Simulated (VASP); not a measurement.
Hf8Si7 (a cell with a defect), 15 atoms in the cell. The cell holds a defect, 15 atoms: a = 6.906 Å, b = 7.563 Å, c = 5.236 Å, α = 90.00°, β = 90.00°, γ = 90.00°. 

```yaml
Program: VASP 6.6.1
Task: single point
Functional: PBE
Potentials_or_basis: VASP PAW PBE potentials, release 64 (Si, Hf_pv)
Cutoff: 520 eV
k_mesh: 2 × 2 × 3
Occupations: gaussian, width 0.1 eV
Spin: no spin polarisation
Dipole_correction: no
Further_INCAR_settings: LREAL = Auto; ALGO = Fast; EDIFF = 1e-06; NBANDS = 67
```

Potentials or basis: VASP PAW PBE potentials, release 64 (Si, Hf_pv).

Command:

```bash
$ cat potpaw_PBE.64/Si/POTCAR potpaw_PBE.64/Hf_pv/POTCAR > POTCAR
$ mpirun -np 1 vasp_std > vasp.out
```

Hardware: 1 thread of Intel(R) Xeon(R) Platinum 8488C (Sapphire Rapids) (shared host).

**Question.** Estimate the wall time of this run.

**Answer.** Wall time 3.6 min on 1 thread of Intel(R) Xeon(R) Platinum 8488C (Sapphire Rapids), on a shared host, peak memory 0.39 GiB. Counts: scf iterations 19, k points 8.
